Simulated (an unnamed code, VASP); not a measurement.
# BN (Qingsongite): VASP beside the unnamed code, part 2 of 2

Wanted: the spread between two codes on one cell, functional and k mesh. The structure shown comes from an earlier run, which isn't shown and may have moved the atoms alone.

VASP 6.6.1 and the unnamed code.

So far: Starting point; the unnamed code: elastic constants, r2SCAN.

## 3. VASP: elastic constants, r2SCAN

Level of this step: r2SCAN; plane waves and PAW (B, N) (VASP).

The same cell, functional, mesh and smearing now go to VASP, with its own data sets.

Lines of VASP's logs that name or quote its potential files are left out.

Input file INCAR:

```
SYSTEM = BN
PREC = Accurate
ENCUT = 660
EDIFF = 1E-08
NELM = 120
ISMEAR = 0
SIGMA = 0.02
LREAL = .FALSE.
ALGO = Normal
METAGGA = R2SCAN
LASPH = .TRUE.
NBANDS = 10
LORBIT = 11
LWAVE = .FALSE.
LCHARG = .FALSE.
ISIF = 3
IBRION = 6
NFREE = 2
POTIM = 0.015
NSW = 1
GGA_COMPAT = .FALSE.
EFERMI = MIDGAP
LMIXTAU = .TRUE.
```

Input file POSCAR:

```
BN
1.0
    0.0000000000      1.8048641637      1.8048641637
    1.8048641637      0.0000000000      1.8048641637
    1.8048641637      1.8048641637      0.0000000000
B N
1 1
Direct
    0.0000000000      0.0000000000      0.0000000000
    0.2500000000      0.2500000000      0.2500000000
```

Input file KPOINTS:

```
Automatic mesh
0
Gamma
10 10 10
0 0 0
```

The projector-augmented-wave data sets are B and N (PBE family, release 64).

Run with:

```bash
> mpirun -np 1 vasp_std
```

Numbers of over 12 decimals in the logs are rounded to 6 here.

Output:

```text
[banner, memory and clock lines left out]
running    1 mpi-ranks, on    1 nodes
 distrk:  each k-point on    1 cores,    1 groups
 distr:  one band on    1 cores,    1 groups

 POSCAR found type information on POSCAR B N
 POSCAR found :  2 types and       2 ions
|                                                                             |
|               ----> ADVICE to this user running VASP <----                  |
|                                                                             |
|     You enforced a specific xc type in the INCAR file but a different       |
|     [... a line on the potential file left out ...]
|     I HOPE YOU KNOW WHAT YOU ARE DOING!                                     |
|                                                                             |

 LDA part: xc-table for (None), standard interpolation
 POSCAR, INCAR and KPOINTS ok, starting setup
 FFT: planning ... GRIDC
 FFT: planning ... GRID_SOFT
 FFT: planning ... GRID
 WAVECAR not read
 entering main loop
       N       E                     dE             d eps       ncg     rms          rms(c)
DAV:   1     0.158359134002E+02    0.15836E+02   -0.61115E+03   956   0.998E+02
DAV:   2    -0.216653138844E+02   -0.37501E+02   -0.36239E+02  1124   0.227E+02
DAV:   3    -0.224209422232E+02   -0.75563E+00   -0.75405E+00  1110   0.272E+01
DAV:   4    -0.224222408865E+02   -0.12987E-02   -0.12986E-02  1092   0.125E+00
DAV:   5    -0.224222423485E+02   -0.14620E-05   -0.14620E-05  1066   0.422E-02    0.663E+00
DAV:   6    -0.189130100573E+02    0.35092E+01   -0.16088E+00  1024   0.944E+00    0.401E+00
DAV:   7    -0.194633172771E+02   -0.55031E+00   -0.10497E+00   944   0.770E+00    0.164E+00
DAV:   8    -0.181240747975E+02    0.13392E+01   -0.89448E-01   940   0.680E+00    0.179E+00
DAV:   9    -0.191708636551E+02   -0.10468E+01   -0.20896E-01   972   0.425E+00    0.423E-01
DAV:  10    -0.191764793698E+02   -0.56157E-02   -0.48855E-02   964   0.175E+00    0.158E-01
DAV:  11    -0.191717308790E+02    0.47485E-02   -0.47532E-03   950   0.912E-01    0.753E-02
DAV:  12    -0.191749090926E+02   -0.31782E-02   -0.16773E-03   964   0.423E-01    0.284E-02
DAV:  13    -0.191747358574E+02    0.17324E-03   -0.57922E-05  1084   0.726E-02    0.128E-02
DAV:  14    -0.191747648640E+02   -0.29007E-04   -0.63627E-06   998   0.284E-02    0.976E-03
DAV:  15    -0.191747787687E+02   -0.13905E-04   -0.30841E-06   978   0.230E-02    0.237E-03
DAV:  16    -0.191747811783E+02   -0.24095E-05   -0.73203E-07  1052   0.917E-03    0.121E-03
DAV:  17    -0.191747805157E+02    0.66262E-06   -0.14841E-07  1036   0.364E-03    0.865E-04
DAV:  18    -0.191747810277E+02   -0.51209E-06   -0.47790E-08   998   0.236E-03    0.318E-04
DAV:  19    -0.191747809527E+02    0.75078E-07   -0.34885E-09   528   0.553E-04    0.133E-04
DAV:  20    -0.191747809854E+02   -0.32772E-07   -0.10911E-09   508   0.287E-04    0.536E-05
DAV:  21    -0.191747809623E+02    0.23150E-07   -0.48629E-10   510   0.172E-04    0.120E-05
DAV:  22    -0.191747809709E+02   -0.86433E-08   -0.32105E-11   508   0.875E-05
   1 F= -.19174781E+02 E0= -.19174781E+02  d E =0.000000E+00
[... from here on, the cycles between the ionic steps are left out ...]
   2 F= -.19169319E+02 E0= -.19169319E+02  d E =0.000000E+00
  11 F= -.19170900E+02 E0= -.19170900E+02  d E =0.000000E+00
  12 F= -.19170900E+02 E0= -.19170900E+02  d E =0.000000E+00
  13 F= -.19170900E+02 E0= -.19170900E+02  d E =0.000000E+00
  14 F= -.19172026E+02 E0= -.19172026E+02  d E =0.000000E+00
  15 F= -.19172026E+02 E0= -.19172026E+02  d E =0.000000E+00
  16 F= -.19172026E+02 E0= -.19172026E+02  d E =0.000000E+00
 Finite differences progress:
  Degree of freedom:   8/  8
  Displacement:        1/  2
  Total:              15/ 16
 bond charge predicted
       N       E                     dE             d eps       ncg     rms          rms(c)
DAV:   1    -0.191727275003E+02   -0.70199E-03   -0.24586E+00  3438   0.120E+01    0.331E-01
DAV:   2    -0.191727603786E+02   -0.32878E-04   -0.14562E-02  3934   0.131E+00    0.196E-01
DAV:   3    -0.191738452876E+02   -0.10849E-02   -0.73174E-03  3596   0.852E-01    0.730E-02
DAV:   4    -0.191720171595E+02    0.18281E-02   -0.91439E-04  3644   0.393E-01    0.383E-02
DAV:   5    -0.191721196682E+02   -0.10251E-03   -0.69099E-05  3658   0.969E-02    0.257E-02
DAV:   6    -0.191719994788E+02    0.12019E-03   -0.87178E-05  3528   0.121E-01    0.329E-03
DAV:   7    -0.191720254514E+02   -0.25973E-04   -0.17920E-05  3564   0.410E-02    0.300E-03
DAV:   8    -0.191720252815E+02    0.16990E-06   -0.30026E-07  3992   0.651E-03    0.212E-03
DAV:   9    -0.191720256412E+02   -0.35974E-06   -0.10266E-07  3562   0.367E-03    0.753E-04
DAV:  10    -0.191720254197E+02    0.22147E-06   -0.70206E-08  3526   0.303E-03    0.159E-04
DAV:  11    -0.191720255065E+02   -0.86792E-07   -0.22394E-08  3544   0.153E-03    0.127E-04
DAV:  12    -0.191720254893E+02    0.17226E-07   -0.45401E-10  1882   0.248E-04    0.571E-05
DAV:  13    -0.191720254937E+02   -0.44095E-08   -0.12886E-10  1836   0.129E-04
  17 F= -.19172025E+02 E0= -.19172025E+02  d E =0.000000E+00
 Finite differences progress:
  Degree of freedom:   8/  8
  Displacement:        2/  2
  Total:              16/ 16
```

Hardware: 1 MPI rank of Intel Xeon Platinum 8375C at 2.90GHz (Ice Lake), shared host.

From OUTCAR (step 3):

```text
ion  position               nearest neighbor table
   1  0.000  0.000  0.000-   2 1.56   2 1.56   2 1.56   2 1.56
   2  0.250  0.250  0.250-   1 1.56   1 1.56   1 1.56   1 1.56

  LATTYP: Found a face centered cubic cell.
 ALAT       =     3.6097283274

 Subroutine GETGRP returns: Found 24 space group operations
 (whereof 24 operations were pure point group operations)

The static configuration has the point symmetry T_d .

 Found     47 irreducible k-points:

   k-points           NKPTS =     47   k-points in BZ     NKDIM =     47   number of bands    NBANDS=     10

   dimension x,y,z NGX =    24 NGY =   24 NGZ =   24
   dimension x,y,z NGXF=    48 NGYF=   48 NGZF=   48

   ENCUT  =  660.0 eV  48.51 Ry    6.96 a.u.   5.35  5.35  5.35*2*pi/ulx,y,z

   NELECT =       8.0000    total number of electrons

 k-points in reciprocal lattice and weights: Automatic mesh
   0.00000000  0.00000000  0.00000000       0.001
   0.10000000  0.00000000  0.00000000       0.008
   0.20000000  0.00000000  0.00000000       0.008
   0.30000000  0.00000000  0.00000000       0.008
   0.40000000  0.00000000  0.00000000       0.008
   0.50000000  0.00000000  0.00000000       0.004
   0.10000000  0.10000000  0.00000000       0.006
   0.20000000  0.10000000  0.00000000       0.024
   0.30000000  0.10000000  0.00000000       0.024
[...]
-0.30000000  0.40000000  0.20000000       0.024
  -0.30000000  0.50000000  0.20000000       0.012

 average (electrostatic) potential at core
       1 -25.9101       2 -63.2240

 E-fermi :   9.8538

 k-point     1 :       0.0000    0.0000    0.0000
  band No.  band energies     occupation
      1     -14.0464      2.00000
      2       7.1529      2.00000
      3       7.2976      2.00000
      4       7.4329      2.00000
      5      16.7417      0.00000
      6      16.8393      0.00000
      7      16.9531      0.00000
      8      18.4357      0.00000
      9      33.5134      0.00000
    ...

 k-point     2 :       0.1000    0.0000    0.0000
  band No.  band energies     occupation
      1     -13.7942      2.00000
      2       5.8864      2.00000
      3       6.9858      2.00000
      4       7.1650      2.00000
      5      17.1364      0.00000
      6      17.1457      0.00000
      7      17.3335      0.00000
      8      19.2942      0.00000
      9      33.2070      0.00000
    ...

 k-point     3 :       0.2000    0.0000    0.0000
  band No.  band energies     occupation
      1     -13.0531      2.00000
      2       3.0687      2.00000
      3       6.3792      2.00000
      4       6.5628      2.00000
      5      17.5000      0.00000
      6      17.9737      0.00000
      7      18.2043      0.00000
      8      21.0961      0.00000
      9      31.9697      0.00000
    ...

  Total        0.0898984      0.0920131      0.0920131      0.0000000      0.0151264      0.0000000
  in kB       12.2489547     12.5370815     12.5370815      0.0000000      2.0610282      0.0000000
  external PRESSURE =      12.4410392 kB  Pullay stress =       0.0000000 kB

  energy-cutoff  :      660.00
  volume of cell :       11.76
      direct lattice vectors                 reciprocal lattice vectors
     0.000000000  1.804864164  1.804864164    -0.277029158  0.277029158  0.277029158
     1.804864164  0.000000000  1.804864164     0.277029158 -0.277029158  0.277029158
     1.804864164  1.804864164  0.000000000     0.277029158  0.277029158 -0.277029158

 POSITION                                       TOTAL-FORCE (eV/Angst)
 -----------------------------------------------------------------------------------
      0.00000      0.00000      0.00000        -0.367333     -0.000000     -0.000000
      0.88743      0.90243      0.90243         0.367333      0.000000      0.000000
 -----------------------------------------------------------------------------------
    total drift:                                0.000031      0.000000      0.000000

  FREE ENERGIE OF THE ION-ELECTRON SYSTEM (eV)
  ---------------------------------------------------
  free  energy   TOTEN  =       -19.1720254937 eV

  energy  without entropy=      -19.1720254937  energy(sigma->0) =      -19.17202549

  SYMMETRIZED ELASTIC MODULI (kBar)
 Direction    XX          YY          ZZ          XY          YZ          ZX
 --------------------------------------------------------------------------------
 XX        8255.7459   1793.4074   1793.4074     -0.0000      0.0000      0.0000
 YY        1793.4074   8255.7459   1793.4074     -0.0000     -0.0000      0.0000
 ZZ        1793.4074   1793.4074   8255.7459      0.0000     -0.0000      0.0000
 XY          -0.0000     -0.0000      0.0000   4702.4167      0.0000      0.0000
 YZ           0.0000     -0.0000     -0.0000      0.0000   4702.4167      0.0000
 ZX           0.0000      0.0000      0.0000      0.0000      0.0000   4702.4167
 --------------------------------------------------------------------------------

 Eigenvectors and eigenvalues of the dynamical matrix
 ----------------------------------------------------

   1 f  =   31.320781 THz   196.794273 2PiTHz 1044.748806 cm-1   129.532285 meV
             X         Y         Z           dx          dy          dz
      0.000000  0.000000  0.000000    -0.751167   -0.000000    0.000000
      0.902432  0.902432  0.902432     0.660113   -0.000000    0.000000

   2 f  =   31.320781 THz   196.794273 2PiTHz 1044.748806 cm-1   129.532285 meV
             X         Y         Z           dx          dy          dz
      0.000000  0.000000  0.000000     0.000000    0.751167   -0.000000
      0.902432  0.902432  0.902432    -0.000000   -0.660113   -0.000000

   3 f  =   31.320781 THz   196.794273 2PiTHz 1044.748806 cm-1   129.532285 meV
             X         Y         Z           dx          dy          dz
      0.000000  0.000000  0.000000     0.000000    0.000000    0.751167
      0.902432  0.902432  0.902432     0.000000    0.000000   -0.660113

   4 f/i=    0.001010 THz     0.006345 2PiTHz    0.033685 cm-1     0.004176 meV
             X         Y         Z           dx          dy          dz
      0.000000  0.000000  0.000000    -0.335587   -0.568278   -0.013788
      0.902432  0.902432  0.902432    -0.381877   -0.646665   -0.015690

   5 f/i=    0.001010 THz     0.006345 2PiTHz    0.033685 cm-1     0.004176 meV
             X         Y         Z           dx          dy          dz
      0.000000  0.000000  0.000000    -0.568236    0.334931    0.026028
      0.902432  0.902432  0.902432    -0.646617    0.381130    0.029618

   6 f/i=    0.001010 THz     0.006345 2PiTHz    0.033685 cm-1     0.004176 meV
             X         Y         Z           dx          dy          dz
      0.000000  0.000000  0.000000     0.015411   -0.025101    0.659455
      0.902432  0.902432  0.902432     0.017537   -0.028564    0.750419

 ELASTIC MODULI CONTR FROM IONIC RELAXATION (kBar)
 Direction    XX          YY          ZZ          XY          YZ          ZX
 --------------------------------------------------------------------------------
 XX          -0.0000     -0.0000     -0.0000     -0.0000     -0.0000      0.0000
 YY          -0.0000     -0.0000     -0.0000     -0.0000     -0.0000      0.0000
 ZZ          -0.0000     -0.0000     -0.0000     -0.0000     -0.0000      0.0000
 XY          -0.0000     -0.0000     -0.0000     -5.6641     -0.0000      0.0000
 YZ          -0.0000     -0.0000     -0.0000     -0.0000     -5.6641     -0.0000
 ZX           0.0000      0.0000      0.0000      0.0000     -0.0000     -5.6641
 --------------------------------------------------------------------------------

 TOTAL ELASTIC MODULI (kBar)
 Direction    XX          YY          ZZ          XY          YZ          ZX
 --------------------------------------------------------------------------------
 XX        8255.7459   1793.4074   1793.4074     -0.0000     -0.0000      0.0000
 YY        1793.4074   8255.7459   1793.4074     -0.0000     -0.0000      0.0000
 ZZ        1793.4074   1793.4074   8255.7459     -0.0000     -0.0000      0.0000
 XY          -0.0000     -0.0000     -0.0000   4696.7526     -0.0000      0.0000
 YZ          -0.0000     -0.0000     -0.0000     -0.0000   4696.7526     -0.0000
 ZX           0.0000      0.0000      0.0000      0.0000     -0.0000   4696.7526
 --------------------------------------------------------------------------------

 total charge
# of ion       s       p       d       tot
------------------------------------------
    1        0.683   1.342   0.000   2.025
    2        1.225   2.791   0.000   4.016
--------------------------------------------------
tot          1.908   4.133   0.000   6.041

[... 3 further parts left out ...]
```

The last energy, forces, stress and levels in OUTCAR belong to the last displaced cell, not to the cell of POSCAR. The PAW data sets were made with PBE, which is usual practice but a small mismatch for other functionals.

Levels, forces or a CONTCAR printed for this step are those of its last displaced cell, not of the structure at rest.

## 4. Side by side

Known differences besides the potentials themselves: VASP keeps PBE cores, the unnamed code makes them for the functional; the cutoff is 500 eV in the unnamed code and 660 eV in VASP; VASP takes each elastic constant from one size of strain, the unnamed code from those that its log lists. Total energies have different zeros and are not compared.

Both answers:

```tsv
quantity	unnamed code	VASP	difference
C11 (GPa)	823.9	825.6	-0.20 %
C22 (GPa)	823.9	825.6	-0.20 %
C33 (GPa)	823.9	825.6	-0.20 %
C12 (GPa)	176.2	179.3	-1.78 %
C13 (GPa)	176.2	179.3	-1.78 %
C23 (GPa)	176.2	179.3	-1.78 %
C44 (GPa)	467.5	469.7	-0.47 %
C55 (GPa)	467.5	469.7	-0.47 %
C66 (GPa)	467.5	469.7	-0.47 %
```

## 5. Results

| Property | Result |
| --- | --- |
| difference in C12 (elastic constants, r2SCAN) | -1.8 % |

What this shows: The difference in C12 is -1.8 % (elastic constants, r2SCAN), within the 5 % picked in this series as the mark of a large difference. How closely two codes agree says nothing of how well the functional describes the real material.

[Lines on the potential files, build, host, timing and source positions are cut from VASP's logs without a mark.]

[Logs are printed without paths, hosts, clocks, repeated set-up lines and the standing remarks that a program may print on its own settings, such as how far it seeks lower states.]

[Hosts, paths, dates, database ids (printed as entryN), source tags and the programs' standing remarks are cut or masked in the printed files.]

[VASP runs that did not converge can be left out without a line of their own.]
